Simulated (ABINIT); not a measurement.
Here is an ABINIT 10.8.3 (patched build) calculation.

The input run.abi:

```
pp_dirpath "./"
pseudos "W.LDA_PW-JTH.xml, Nb.LDA_PW-JTH.xml"

acell 3*1.0 Angstrom
rprim
     1.6174292500    -2.2736268592     0.0000000000
     1.6174292500     2.2736268592     0.0000000000
     0.0000000000     0.0000000000     4.5984946638
ntypat 2
znucl 74 41
natom 2
typat 1 2
xcart
     3.0564983085     0.0000000000     4.3449477501
     0.0000000000     0.0000000000     0.0000000000
chkprim 0
chksymtnons 0
tolsym 1.0e-6

ecut 16.0
pawecutdg 32.0

kptopt 1
ngkpt 10 10 6
nshiftk 1
shiftk 0.0 0.0 0.0

ixc 7

nband 18
occopt 3
tsmear 0.00183747

nstep 100
tolvrs 1.0e-9

iomode 3
prtwf 0
prtden 0
prteig 0
prtebands 0

ionmov 2
ntime 60
tolmxf 0.0001
optcell 2
dilatmx 1.08
ecutsm 0.5
```

Potentials or basis: JTH PAW LDA v2.0.

The run is started by

```sh
$ abinit run.abi > log 2>&1
```

Q: What does it give for the band gap on the k mesh?

A: None (metal or under the smearing width).

Q: Predict the relaxed cell.

A: a = 2.750 Å, b = 2.750 Å, c = 4.517 Å, α = 90.00°, β = 90.00°, γ = 109.34°.

The path:
```csv
step,energy change (eV),largest force (eV/Å),pressure (GPa),volume (Å³)
1,0.0000,0.0000,-11.38,33.82
2,-0.0543,0.0000,-3.30,32.66
3,-0.0587,0.0000,0.22,32.21
4,-0.0587,0.0000,0.01,32.24
5,-0.0588,0.0000,-0.10,32.25
6,-0.0588,0.0000,-0.08,32.25
7,-0.0588,0.0000,-0.02,32.24
8,-0.0588,0.0000,0.01,32.23
9,-0.0588,0.0000,0.01,32.23
10,-0.0588,0.0000,0.01,32.23
```

The run has no spin-orbit coupling, so splittings on W are missing.

Time and hardware: the LDA cell relaxation behind this (2 atoms in its input) needed 6 min of wall time on one thread of Arm Neoverse V2. The host was shared with other jobs.
